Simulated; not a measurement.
The following input was run with an electronic-structure code.

```yaml
crystal:
  lattice:
    - [2.5312431199, 0.0, 0.0]
    - [-1.26562156, 2.192120845, 0.0]
    - [0.0, 0.0, 6.6796145214]
  atoms:
    - { symbol: B, position: [0.3333333333, 0.6666666667, 0.25] }
    - { symbol: B, position: [0.6666666667, 0.3333333333, 0.75] }
    - { symbol: "N", position: [0.3333333333, 0.6666666667, 0.75] }
    - { symbol: "N", position: [0.6666666667, 0.3333333333, 0.25] }
basis:
  ecutwfc: 420
kpoints:
  mp_grid: { grid: [12, 12, 4] }
hamiltonian:
  xc: pbe
  dispersion: d3bj
scf:
  occupations: { method: gaussian, width: 0.02 }
output:
  forces: true
  stress: true
  eigenvalues: true
relax:
  adjacent_minimum: "off"
  f_tol: 0.01
  max_steps: 30
  cell: { stress_tol: 0.1, fix: [volume] }
```

Command:
```bash
dft run input.yaml --threads 1 --pin off --max-ram 2560MiB --backend cpu --events-out ev --progress --plain --runs-dir out
```

Level of theory: DFT PBE+D3(BJ), scalar-relativistic, plane waves, PAW.

Part of what the program printed, abridged:

```
Pseudopotentials: kind: paw
Pseudopotential: B, paw, valence charge 3, recommended cutoff 420 eV (normal)
Pseudopotential: N, paw, valence charge 5, recommended cutoff 420 eV (normal)
Functional definition: PBE
Crystal: 4 atoms, lattice volume = 37.064 Å³
Basis set: ecut = 420 eV, 713 PW (Γ), exchange–correlation on 36×36×90 points (8 copies of the dense FFT grid, shifted against one another)
Bands: 12, of which v1, the nominal top of the filled ones, is band 8 counted from 1 (7 counted from 0)
Symmetry: 24 space group operations
Space group: P63/mmc (ITA 194), of the structure as read, at distance tolerance 3.3e-5 Å
k-points: 57 of 576
Initial density: superposition of atomic densities (neutral atoms: chi_scale 0, normalization atom), corrected by the library's trained network
Initial wavefunctions: pseudopotential atomic-orbital guess
Functional: x = pbe(κ = 0.804, μ = 0.21951497), c = pbe(β = 0.06672455)
SCF iter   1: F=—  HF=-1085.347757 eV  |F-HF|=—  |Δ(HF+E_count)|=         —  Δρ=1.71e-3  dr2=3.21e-4  ethr=1.77e-3  ⟨swp⟩=6.3  Hψ=4270  notcnv=0
SCF iter   2: F=—  HF=-1085.348757 eV  |F-HF|=—  |Δ(HF+E_count)|=   1.00e-3  Δρ=8.09e-4  dr2=5.88e-5  ethr=2.01e-6  ⟨swp⟩=2.2  Hψ=1764  notcnv=0
SCF iter   3: F=—  HF=-1085.349012 eV  |F-HF|=—  |Δ(HF+E_count)|=   2.54e-4  Δρ=4.00e-4  dr2=1.24e-5  ethr=3.67e-7  ⟨swp⟩=2.0  Hψ=1042  notcnv=0
SCF iter   4: F=-1085.349103 eV  HF=-1085.349103 eV  |F-HF|=1.74e-7  |Δ(HF+E_count)|=   9.16e-5  Δρ=2.29e-5  dr2=7.59e-8  ethr=7.72e-8  ⟨swp⟩=2.1  Hψ=1144  notcnv=0
SCF iter   5: F=-1085.349103 eV  HF=-1085.349103 eV  |F-HF|=5.26e-9  |Δ(HF+E_count)|=   2.04e-7  Δρ=6.66e-6  dr2=1.23e-8  ethr=4.74e-10  ⟨swp⟩=2.0  Hψ=1136  notcnv=0
SCF iter   6: F=-1085.349103 eV  HF=-1085.349103 eV  |F-HF|=2.99e-10  |Δ(HF+E_count)|=  2.53e-10  Δρ=1.67e-6  dr2=7.28e-10  ethr=7.70e-11  ⟨swp⟩=1.8  Hψ=2317  notcnv=0
SCF 1 converged in 6 iterations: F = -1085.349103 eV  dr2 = 7.28e-10
relax step   1: F+E_penalty+E_count = -1085.34910335 eV  Δ(F+E_penalty+E_count) = +0.000e0 eV  max|allowed force component| = 4.996e-16 eV/Å  Δτ_max = 0.0000 Å  P = -6.782 GPa  Ω = 37.064 Å³  fix = [volume]  reactions: volume -6.782 GPa (6 SCF iters, dr2 threshold 1.00e-7 eV, accepted)
Initial density: handed on by an earlier stage of this run
Initial wavefunctions: those handed on with the density
SCF iter   1: F=—  HF=-1085.367315 eV  |F-HF|=—  |Δ(HF+E_count)|=         —  Δρ=2.94e-3  dr2=2.22e-3  ethr=1.45e-5  ⟨swp⟩=1.9  Hψ=5439  notcnv=0
SCF iter   2: F=—  HF=-1085.366691 eV  |F-HF|=—  |Δ(HF+E_count)|=   6.24e-4  Δρ=1.15e-3  dr2=2.57e-4  ethr=1.39e-5  ⟨swp⟩=2.2  Hψ=1285  notcnv=0
SCF iter   3: F=—  HF=-1085.366662 eV  |F-HF|=—  |Δ(HF+E_count)|=   2.93e-5  Δρ=4.62e-4  dr2=3.53e-5  ethr=1.60e-6  ⟨swp⟩=2.1  Hψ=1078  notcnv=0
SCF iter   4: F=—  HF=-1085.366671 eV  |F-HF|=—  |Δ(HF+E_count)|=   8.79e-6  Δρ=8.20e-5  dr2=1.29e-6  ethr=2.21e-7  ⟨swp⟩=2.4  Hψ=1117  notcnv=0
SCF iter   5: F=-1085.366672 eV  HF=-1085.366672 eV  |F-HF|=7.16e-9  |Δ(HF+E_count)|=   1.37e-6  Δρ=4.73e-6  dr2=2.87e-9  ethr=2.50e-9  ⟨swp⟩=5.4  Hψ=3435  notcnv=0
SCF 2 converged in 5 iterations: F = -1085.366672 eV  dr2 = 2.87e-9
relax step   2: F+E_penalty+E_count = -1085.36667238 eV  Δ(F+E_penalty+E_count) = -1.757e-2 eV  max|allowed force component| = 1.043e-15 eV/Å  Δτ_max = 0.0000 Å  P = -3.001 GPa  Ω = 37.064 Å³  energy of the carried Pulay correction = -2.233e-4 eV  fix = [volume]  reactions: volume -3.001 GPa (5 SCF iters, dr2 threshold 4.00e-7 eV, accepted)
SCF iter   1: F=—  HF=-1085.369369 eV  |F-HF|=—  |Δ(HF+E_count)|=         —  Δρ=1.65e-3  dr2=6.95e-4  ethr=2.91e-6  ⟨swp⟩=2.2  Hψ=5336  notcnv=0
SCF iter   2: F=—  HF=-1085.369176 eV  |F-HF|=—  |Δ(HF+E_count)|=   1.93e-4  Δρ=6.43e-4  dr2=7.96e-5  ethr=2.91e-6  ⟨swp⟩=2.0  Hψ=1231  notcnv=0
SCF iter   3: F=—  HF=-1085.369162 eV  |F-HF|=—  |Δ(HF+E_count)|=   1.37e-5  Δρ=2.60e-4  dr2=1.12e-5  ethr=4.20e-7  ⟨swp⟩=2.0  Hψ=1097  notcnv=0
SCF iter   4: F=—  HF=-1085.369165 eV  |F-HF|=—  |Δ(HF+E_count)|=   2.80e-6  Δρ=4.57e-5  dr2=4.01e-7  ethr=5.93e-8  ⟨swp⟩=2.2  Hψ=1065  notcnv=0
SCF iter   5: F=-1085.369165 eV  HF=-1085.369165 eV  |F-HF|=1.77e-9  |Δ(HF+E_count)|=   4.19e-7  Δρ=3.27e-6  dr2=1.47e-9  ethr=2.11e-9  ⟨swp⟩=5.3  Hψ=3346  notcnv=0
SCF 3 converged in 5 iterations: F = -1085.369165 eV  dr2 = 1.47e-9
relax step   3: F+E_penalty+E_count = -1085.36916519 eV  Δ(F+E_penalty+E_count) = -2.493e-3 eV  max|allowed force component| = 5.239e-16 eV/Å  Δτ_max = 0.0000 Å  P = -0.845 GPa  Ω = 37.064 Å³  energy of the carried Pulay correction = -3.489e-4 eV  fix = [volume]  reactions: volume -0.845 GPa (5 SCF iters, dr2 threshold 4.00e-7 eV, accepted)
Basis set: ecut = 420 eV, 713 PW (Γ), exchange–correlation on 36×36×96 points (8 copies of the dense FFT grid, shifted against one another)
Initial wavefunctions: pseudopotential atomic-orbital guess (no wavefunctions were taken with the density)
SCF iter   1: F=—  HF=-1085.369834 eV  |F-HF|=—  |Δ(HF+E_count)|=         —  Δρ=1.30e-4  dr2=6.62e-7  ethr=1.19e-7  ⟨swp⟩=3.2  Hψ=6108  notcnv=0
SCF iter   2: F=—  HF=-1085.369850 eV  |F-HF|=—  |Δ(HF+E_count)|=   1.63e-5  Δρ=6.56e-5  dr2=1.56e-7  ethr=4.14e-9  ⟨swp⟩=2.9  Hψ=1174  notcnv=0
SCF iter   3: F=—  HF=-1085.369852 eV  |F-HF|=—  |Δ(HF+E_count)|=   1.74e-6  Δρ=7.97e-6  dr2=1.66e-8  ethr=9.72e-10  ⟨swp⟩=2.1  Hψ=1120  notcnv=0
SCF iter   4: F=—  HF=-1085.369852 eV  |F-HF|=—  |Δ(HF+E_count)|=   1.25e-9  Δρ=1.95e-6  dr2=3.99e-10  ethr=1.04e-10  ⟨swp⟩=2.0  Hψ=1076  notcnv=0
SCF iter   5: F=-1085.369852 eV  HF=-1085.369852 eV  |F-HF|=9.32e-12  |Δ(HF+E_count)|=   1.40e-9  Δρ=1.98e-7  dr2=6.79e-12  ethr=1.00e-12  ⟨swp⟩=4.3  Hψ=2360  notcnv=0
SCF 4 converged in 5 iterations: F = -1085.369852 eV  dr2 = 6.79e-12
SCF iter   1: F=—  HF=-1085.369842 eV  |F-HF|=—  |Δ(HF+E_count)|=         —  Δρ=1.05e-4  dr2=2.76e-6  ethr=1.19e-8  ⟨swp⟩=2.1  Hψ=5165  notcnv=0
SCF iter   2: F=—  HF=-1085.369853 eV  |F-HF|=—  |Δ(HF+E_count)|=   1.05e-5  Δρ=4.04e-5  dr2=3.13e-7  ethr=1.19e-8  ⟨swp⟩=2.0  Hψ=1119  notcnv=0
SCF iter   3: F=-1085.369853 eV  HF=-1085.369853 eV  |F-HF|=1.52e-9  |Δ(HF+E_count)|=   2.50e-8  Δρ=1.63e-5  dr2=4.42e-8  ethr=3.54e-10  ⟨swp⟩=5.6  Hψ=3240  notcnv=0
SCF 5 converged in 3 iterations: F = -1085.369853 eV  dr2 = 4.42e-8
relax step   5: F+E_penalty+E_count = -1085.36985279 eV  Δ(F+E_penalty+E_count) = -7.980e-7 eV  max|allowed force component| = 3.331e-16 eV/Å  Δτ_max = 0.0000 Å  P = -0.688 GPa  Ω = 37.064 Å³  energy of the carried Pulay correction = -9.730e-6 eV  fix = [volume]  reactions: volume -0.688 GPa (3 SCF iters, dr2 threshold 5.67e-8 eV, accepted)
SCF iter   1: F=—  HF=-1085.369821 eV  |F-HF|=—  |Δ(HF+E_count)|=         —  Δρ=1.72e-5  dr2=4.50e-8  ethr=1.21e-7  ⟨swp⟩=3.2  Hψ=6093  notcnv=0
SCF iter   2: F=—  HF=-1085.369832 eV  |F-HF|=—  |Δ(HF+E_count)|=   1.09e-5  Δρ=7.74e-6  dr2=8.12e-9  ethr=2.81e-10  ⟨swp⟩=2.0  Hψ=1141  notcnv=0
SCF iter   3: F=—  HF=-1085.369832 eV  |F-HF|=—  |Δ(HF+E_count)|=   5.88e-9  Δρ=3.01e-6  dr2=2.06e-9  ethr=5.07e-11  ⟨swp⟩=2.0  Hψ=1049  notcnv=0
SCF iter   4: F=-1085.369832 eV  HF=-1085.369832 eV  |F-HF|=1.96e-11  |Δ(HF+E_count)|=  1.82e-10  Δρ=3.58e-7  dr2=3.23e-11  ethr=1.00e-12  ⟨swp⟩=3.1  Hψ=2851  notcnv=0
SCF 6 converged in 4 iterations: F = -1085.369832 eV  dr2 = 3.23e-11
SCF converged after 4 iterations
Free energy (F): -1085.369832 eV
Harris-Foulkes:  -1085.369832 eV  (|F-HF|=1.96e-11)
Internal energy: -1085.369832 eV  (E = F + TS)
E sigma→0 (E₀):  -1085.369832 eV
Fermi energy:    6.620727 eV
--- Per-component energies (eV) ---
  E_band       = -42.267486
  E_kinetic    = 366.315698
  E_local      = -716.750101  (includes V_loc(G=0)·N_el)
  E_nonlocal   = 115.544161
  E_hartree    = 233.436782
  E_xc         = -184.287445
  E_vxc        = -228.625216  (∫ρ·V_xc dr)
  E_paw        = -413.582330  (= ΣΔE_a)
  E_vpaw       = -45.625931  (= ΣTr[D̂ρ^β])
  E_aug_tail   = 0.000203  (compensation charges beyond the density's cutoff)
  E_ewald      = -485.500436
  E_disp       = -0.546364  (pairwise vdW)
  E_smearing   =  0.000000  (= −TS)
--- Forces (eV/Å), atoms counted from 1 ---
  atom   1  B      0.00000000     0.00000000     0.00000000
  atom   2  B      0.00000000     0.00000000     0.00000000
  atom   3  N      0.00000000     0.00000000     0.00000000
  atom   4  N      0.00000000     0.00000000     0.00000000
--- Stress (GPa, compression-positive) ---
       -0.689020       0.000000       0.000000
        0.000000      -0.689020       0.000000
        0.000000       0.000000      -0.683131
  P = ⅓ Tr σ = -0.6871 GPa (-6.871 kbar)
--- Band table (eV; the first three rows and the last of 57) ---
  k-point 0: bands = ["-13.2775", "-13.0330", "-1.6210", "0.2695", "3.1307", "3.1307", "3.1586", "3.1586", "9.5857", "14.4827", "16.0081", "16.0081"]
  k-point 1: bands = ["-13.2433", "-13.0706", "-1.3892", "-0.0696", "3.1344", "3.1344", "3.1542", "3.1542", "10.2357", "13.5686", "16.0224", "16.0224"]
  k-point 2: bands = ["-13.1585", "-13.1585", "-0.7790", "-0.7790", "3.1448", "3.1448", "3.1448", "3.1448", "11.8128", "11.8128", "16.0582", "16.0582"]
  k-point 56: bands = ["-9.5076", "-9.5076", "-3.4005", "-3.4005", "-2.6789", "-2.6789", "4.4658", "4.4658", "9.1050", "9.1050", "16.4840", "16.4840"]
--- Relaxed structure (4 steps of the walk, 4 accepted, 2 SCFs on fresh bases) ---
  F+E_penalty+E_count = -1085.36983184 eV   max|allowed force component| = 6.708e-16 eV/Å   (the final SCF, on the basis selected at the relaxed cell)
  cell:  # Å, volume = 37.0638 Å³
    - [2.50821905, 0.0, 0.0]
    - [-1.25410952, 2.17218141, 0.0]
    - [0.0, 0.0, 6.80280770]
  atoms:
    - { symbol: B, position: [0.33333333, 0.66666666, 0.25] }
    - { symbol: B, position: [0.66666666, 0.33333333, 0.75000000] }
    - { symbol: N, position: [0.33333333, 0.66666666, 0.75000000] }
    - { symbol: N, position: [0.66666666, 0.33333333, 0.25] }
```

The relaxation met its thresholds.

It took 16 s on 1 thread of Arm Neoverse N1 (shared host), peak memory 0.31 GiB.